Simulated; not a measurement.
CH3F on a (110) slab of Ge (Fd-3m (No. 227)), 4 planes, outer planes Ge (top) and Ge (bottom), 1 a cell of 45.9 Å², relaxed and still whole (its atoms last):

```xyz
21
Lattice="8.0601 0.0000 0.0000 0.0000 5.6994 0.0000 0.0000 0.0000 25.7674" Properties=species:S:1:pos:R:3 pbc="T T T"
Ge    2.0150    0.0000    8.0000
Ge    6.0451    0.0000    8.0000
Ge    4.0301    1.4248    8.0000
Ge    0.0000    1.4248    8.0000
Ge    4.0301    2.8497   10.0150
Ge    0.0000    2.8497   10.0150
Ge    6.0451    4.2745   10.0150
Ge    2.0150    4.2745   10.0150
Ge    6.0411   -0.0818   12.1459
Ge    2.0173   -0.0857   12.1556
Ge   -0.0024    1.3626   12.0083
Ge    4.0297    1.3812   12.0245
Ge   -0.0167    3.1709   13.6545
Ge    4.0349    3.2021   13.6824
Ge    1.9888    4.4431   14.3876
Ge    6.0576    4.4782   14.3928
C     3.7151    1.1186   16.8433
F     4.2578    2.3759   16.5099
H     4.3653    0.3388   16.4238
H     3.6735    1.0418   17.9375
H     2.7099    1.0465   16.4074
```

All numbers below come from DFT PBE+D3(BJ), scalar-relativistic, plane waves, PAW. Plane waves to 420 eV, a k mesh through Γ of 3×4×1 on the computed 21-atom cell and Gaussian smearing (0.10 eV); no spin polarisation. The cell repeats along c with a dipole correction in the vacuum.

It binds with 0.52 eV a molecule against the clean slab and the free molecule (no zero-point or thermal terms); its shortest contact is F–Ge 2.95 Å. Take first-order desorption with no barrier to adsorption, no reaction on the face and an assumed prefactor of 10^13 s⁻¹.

Task: How long does a molecule stay at 573 K?

Result: τ = ν⁻¹·exp(E/k_BT) with k_BT = 0.0494 eV: E/k_BT = 10.5, so τ ≈ 4×10^-9 s. At about one hit a site a second (10⁻⁶ mbar) the coverage is near τ × 1 s⁻¹, so a layer needs roughly 3×10^2 mbar.

Task: Where does its peak lie in a desorption experiment heated at 2 K/s?

Result: The peak obeys E/(k_B·T_p²) = (ν/β)·exp(−E/k_BT_p). Solving gives T_p ≈ 194 K (E/k_BT_p = 31.1). An error of 0.1 eV in E moves it by about 37 K, and larger molecules have larger prefactors, which lowers it.

Task: Is this physisorption or chemisorption?

Result: The tightest contact, F–Ge 2.95 Å, is 1.67 times the sum of covalent radii, and deformation and lateral interaction add up to -0.31 eV; under 0.01 e cross the plane between them. This is physisorption.

The clean reference is an ideal cut relaxed in this small cell. Real faces with dangling bonds reconstruct or are passivated, and a lower clean face would weaken the binding, shorten τ and lower T_p.

Wall-clock times, where recorded: PBE+D3(BJ) cell relaxation (2 atoms), 4.9 s; PBE+D3(BJ) single point (3 runs, 5 to 21 atoms), 2.3 to 17 s each; PBE+D3(BJ) relaxation (5 runs, 5 to 21 atoms), 20 s to 12 min each. They ran on 4 threads of Arm Neoverse V1 or Intel Xeon 6975P-C (Granite Rapids). Launch command of the longest: `dft run input.yaml --threads 4 --pin off --max-ram 10240MiB --backend cpu --events-out ev --progress --plain --runs-dir out`. Each time covers all that its run computed. The hosts were shared with other jobs. The program was a development build.
